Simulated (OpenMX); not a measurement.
The system is TaC.

```
Ta C
1.0
     0.00000    2.22300    2.22300
     2.22300    0.00000    2.22300
     2.22300    2.22300    0.00000
Ta C
1 1
Direct
  0.00000 0.00000 0.00000
  0.50000 0.50000 0.50000
```

Base run:

```yaml
Program: OpenMX 3.8.5
Functional: PBE
Potentials_or_basis: OpenMX 2013 PBE set, Ta7.0-s3p2d2f1, C6.0-s2p2d1, grid cutoff 400 Ry
k_mesh: 11 × 11 × 11
Occupations: fermi-dirac, width 0.05 eV
Spin: no spin polarisation
```

Its results: band gap on the k mesh none (metal or under the smearing width); pressure 2.9 GPa.

Q: The run is repeated on the same cell with these changes: potentials or basis from OpenMX 2013 PBE set, Ta7.0-s3p2d2f1, C6.0-s2p2d1, grid cutoff 400 Ry to OpenMX 2013 PBE set, Ta7.0-s3p2d2, C6.0-s2p2, grid cutoff 560 Ry; k mesh from 11 × 11 × 11 to 7 × 7 × 7. What comes out?

A: Band gap on the k mesh none (metal or under the smearing width); pressure 8.4 GPa.

Caveats: the basis of atomic orbitals isn't converged, which shifts pressures, moduli and gaps.

Of two timed runs behind this (PBE single point; inputs of 2 atoms), the shorter needed 2.7 min of wall time and the longer 2.9 min, on one thread of Arm Neoverse V1 or Intel Xeon 6975P-C (Granite Rapids). Launch command: `openmx TaC.dat -nt 1 > TaC.std`. The hosts were shared with other jobs, which can slow a run.
